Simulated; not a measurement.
## Al₂O₃: rigid cleavage

The calculation used an electronic-structure code, DFT LDA, scalar-relativistic, plane waves, PAW. Cutoff 420 eV, Γ-centred 6×6×3 k-points, Gaussian smearing of 0.05 eV. No spin polarisation. Energies are free energies at this smearing, counted from the undisturbed cell; pressure is positive in compression.

The undisturbed cell (relaxed at this level; this form isn't the usual structure):

```xyz
20
Lattice="-4.7713 0.0000 0.0000 -2.3857 -4.1321 0.0000 -2.3857 -1.3774 8.8618" Properties=species:S:1:pos:R:3 pbc="T T T"
Al   -1.9533   -1.1277    7.2556
Al   -4.3389   -2.5051    2.8247
Al   -1.9533   -1.1277    0.6092
Al   -6.7246   -3.8824    5.0401
Al   -1.9533   -1.1277    3.1836
Al   -6.7246   -3.8824    7.6145
Al   -4.3389   -2.5051    6.8967
Al   -6.7246   -3.8824    2.4658
O    -8.4260   -3.7964    8.2528
O    -3.6546   -1.0416    3.8219
O    -5.2642   -1.1807    1.8275
O    -5.2642   -3.9355    6.2584
O    -2.7294   -2.3660    1.8275
O    -5.1151   -0.9886    6.2584
O    -5.9485   -5.3989    8.2528
O    -5.9485   -2.6442    3.8219
O    -5.7994   -2.4521    8.2528
O    -3.4137   -3.8294    3.8219
O    -5.0232   -3.9685    1.8275
O    -2.6376   -2.5912    6.2584
```

The cut lies on the cell's a–b face, a (0 0 -1) plane (indices in the standard cell, whose axes needn't be the Cartesian ones shown) of area 19.72 Å², between layers 1.22 Å apart. Vector c is lengthened by d along the normal with the atoms' Cartesian places fixed: one unrelaxed cut a cell.

| d (Å) | energy (J/m²) |
| --- | --- |
| 0.00 | 0.00 |
| 0.50 | 1.41 |
| 1.00 | 3.73 |
| 2.00 | 6.78 |
| 3.00 | 7.54 |

Task: Predict the traction dE/dd (GPa) at each point.

Result:
| d (Å) | traction dE/dd (GPa) |
| --- | --- |
| 0.00 | 0.0 |
| 0.50 | 44.5 |
| 1.00 | 44.6 |
| 2.00 | 14.6 |
| 3.00 | 3.5 |

Cost: 5 runs of about 8.2 core-minutes in all, on Intel Xeon Platinum 8259CL (Skylake/Cascade Lake) (shared hosts).